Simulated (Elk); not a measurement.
# Ge: Fourier components of the all-electron density

```xyz
1
Lattice="1.3971 -2.6005 0.0000 1.3971 2.6005 0.0000 0.0000 0.0000 2.6982" Properties=species:S:1:pos:R:3 pbc="T T T"
Ge    1.3971    0.0000    0.0000
```

Structure from Materials Project entry mp-1224349 (possibly hypothetical), not relaxed further.

Theory: DFT, PBE, all-electron APW+lo, Dirac cores, scalar-relativistic bands (Elk 11.2.3 with local patches).

Settings: a Γ-centred 12×12×11 k mesh, Fermi–Dirac smearing of 0.0816 eV, R·Kmax = 8 on the mean sphere radius, lmax = 10, no spin polarisation; no run of a second program bears this one out, and levels, gaps and moments can depend on Elk's basis and start.

|F| is in electrons for the cell listed above (1 atom), for atoms at rest (no thermal factor, no anomalous dispersion); h k l refer to that cell's reciprocal vectors, one member of each set of equal d and |F|.

```csv
h k l,count,d (Å),sin θ/λ (1/Å),F modulus (e)
0 0 1,2,2.6982,0.185,26.09
1 -1 0,2,2.6005,0.192,25.86
0 1 0,4,2.4615,0.203,25.42
1 -1 1,4,1.8724,0.267,23.10
0 1 1,8,1.8185,0.275,22.82
1 -2 0,4,1.4732,0.339,20.84
1 1 0,2,1.3971,0.358,20.27
0 0 2,2,1.3491,0.371,19.89
2 -2 0,2,1.3003,0.385,19.47
1 -2 -1,8,1.2930,0.387,19.37
1 1 1,4,1.2407,0.403,18.89
0 2 0,4,1.2308,0.406,18.82
1 -1 2,4,1.1976,0.418,18.48
1 0 2,8,1.1831,0.423,?
2 -2 1,4,1.1713,0.427,18.20
0 2 -1,8,1.1198,0.447,17.65
1 -2 -2,8,0.9949,0.503,?
2 -3 0,4,0.9749,0.513,15.86
1 1 -2,4,0.9705,0.515,15.80
1 -3 0,4,0.9518,0.525,?
```

(1) Fill in the row 1 -2 -2.

(2) Fill in the row 1 -3 0.

(3) Fill in the row 1 0 2.

(4) What is F(000)?

Answers

(1) |F| = 16.12 e.

(2) |F| = 15.54 e.

(3) |F| = 18.33 e.

(4) The number of electrons in the cell, 32.

Run time: the Elk run behind this needed 52 s on one thread (processor not recorded).
